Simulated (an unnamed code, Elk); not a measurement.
# Core levels of FeCo

```xyz
2
Lattice="2.8570 0.0000 0.0000 0.0000 2.8570 0.0000 0.0000 0.0000 2.8570" Properties=species:S:1:pos:R:3 pbc="T T T"
Fe    1.4285    1.4285    1.4285
Co    0.0000    0.0000    0.0000
```

Atom numbers follow the list: Fe1, Co2.

The geometry is COD entry 9004229, unchecked; take it as a test cell.

Runs of this kind can end on a higher state of the open shell or of the magnetic order, so this needn't be the ground state of the method.

These are results of DFT, PBE, all-electron APW+lo, Dirac cores, scalar-relativistic bands in Elk 11.2.3 with local patches, not measurements.

Sampling and basis: a Γ-centred 10×10×10 k mesh, Fermi–Dirac smearing of 0.0272 eV, R·Kmax = 8 on the mean sphere radius, lmax = 10, spin-polarised from start moments Fe1 up, Co2 up, ending with a cell moment of 4.55 μB; the unnamed code's LAPW agrees with Elk's plain run of this crystal in finding no gap and within 0.2 μB a magnetic atom in the moment (where the two part, Elk's levels and gaps are left out).

Levels are Kohn–Sham eigenvalues in eV below the Fermi level. Cores are solved by the Dirac equation on point nuclei, without Breit or QED terms; the bands are scalar-relativistic. These are initial-state values: measured binding energies are usually larger (except deep s levels of the heaviest atoms), while splittings and shifts carry over better.

Fe1 (sphere radius 2.15 bohr, 24.42 e inside): 1s 6991.0, 2s 813.00, 2p1/2 700.10, 2p3/2 687.62
Co2 (sphere radius 2.15 bohr, 25.61 e inside): 1s 7584.6, 2s 891.81, 2p1/2 772.70, 2p3/2 757.88, 3s 95.35

What are the spin–orbit splittings of the core shells of Fe1?

2p 12.5 eV.

Wall-clock times with 2 atoms in the input: unnamed code, 48 s on one thread of Arm Neoverse V1. The times give a sense of scale. The hosts were shared, so the times are rough. The unnamed code was a development build.
